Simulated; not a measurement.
# How far is PAW off for YAu?

```yaml
crystal:
  lattice:
    - [3.63018, 0.00000, 0.00000]
    - [0.00000, 3.63018, 0.00000]
    - [0.00000, 0.00000, 3.55900]
  atoms:
    - { symbol: Y, position: [0.50000, 0.50000, 0.50000] }
    - { symbol: Au, position: [0.00000, 0.00000, 0.00000] }
```

Atom numbers follow the list: Y1, Au2.

Conventional cell: a = 3.630 Å, b = 3.630 Å, c = 3.559 Å, α = 90.00°, β = 90.00°, γ = 90.00°. Y (atom 1) has 8 Au at 3.12 Å and 2 Y at 3.56 Å as nearest neighbours. Au (atom 2) has 8 Y at 3.12 Å and 2 Au at 3.56 Å as nearest neighbours.

The geometry is COD entry 1510318, unchecked; take it as a test cell. The listed cell was then made from it by scaling, straining or moving an atom.

No spin–orbit coupling, which matters for the heavy atoms here.

Methods: DFT, LDA, PAW with the program's default frozen-core files, scalar-relativistic; DFT, LDA, all-electron PAW with datasets made for the crystal, scalar-relativistic; DFT, LDA, all-electron LAPW, scalar-relativistic.

For PAW: a Γ-centred 10×10×10 k mesh, Fermi–Dirac smearing of 0.05 eV, cutoff 420 eV, no spin polarisation; the PAW files were made with PBE, and the program remakes their frozen cores for this functional. The crystal-made all-electron datasets (AE datasets) take a cutoff of 260 eV at this cell. LAPW targets a basis error of 1 meV/atom. The runs share mesh, smearing and spin set-up. Plane-wave (PAW) pressures include the program's estimate of the Pulay term.

Stress and pressure are positive in compression.

The change that made this cell: equal xx and yy strain of +2 %.

No spin–orbit coupling: at heavy atoms the gradients can be off by tens of per cent for that reason.

In a metal, gradients converge slowly with the k mesh: the values move by tens of per cent from one mesh to another, at times in sign, so only the comparison on one mesh counts.

| quantity | PAW | AE datasets | LAPW |
| --- | --- | --- | --- |
| pressure (GPa) | -6.68 | -6.68 | -6.68 |
| stress xx (GPa) | -7.18 | -7.18 | -7.18 |
| stress zz (GPa) | -5.68 | -5.68 | -5.68 |
| field gradient Vzz at Au2 (10²¹ V/m²) | -0.77 | -0.78 | – |

Timing: 3 timed runs behind this (inputs of 2 atoms) took 6.3 to 43 s of wall time each, on one thread of Arm Neoverse V2. Launch command: `dft run input.yaml --threads 1 --pin off --max-ram 3072MiB --backend cpu --events-out ev --progress --plain --runs-dir out`. The hosts were shared, so the times are rough. The program was a development build.
